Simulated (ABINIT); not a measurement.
# TiPd in ABINIT: the effect of potentials

Crystal: TiPd.

```
Pd Ti
1.0
     3.18000    0.00000    0.00000
     0.00000    3.18000    0.00000
     0.00000    0.00000    3.18000
Pd Ti
1 1
Cartesian
  0.0000 0.0000 0.0000
  1.5900 1.5900 1.5900
```

Alike in all runs:

| Item | Value |
| --- | --- |
| Program | ABINIT 10.8.3 (patched build) |
| Task | equation of state |
| Functional | PBE |
| k mesh | 8 × 8 × 8 |
| Occupations | fermi-dirac, width 0.05 eV |
| Spin | no spin polarisation |

```csv
potentials,cutoff,V0 of scaled cells (Å³/atom),B0 (GPa)
unnamed-code NC PBE,1143 eV,16.03,152
SPMS NC PBE v1.0,816 eV,16.06,153
JTH PAW PBE v2.0,599 eV,?,?
```

Task: What does the run with potentials JTH PAW PBE v2.0 give?

Result: V0 of scaled cells 16.06 Å³/atom; B0 150 GPa.

Caveats: pressures at fixed basis lie under the slope of the energies.

Cost: 3 timed runs behind this (PBE equation of state; inputs of 2 atoms) needed 3.3 to 6.5 min of wall time each, on one thread of Arm Neoverse V2. Launch command: `abinit run.abi > log 2>&1`. The hosts were shared with other jobs, which can slow a run.
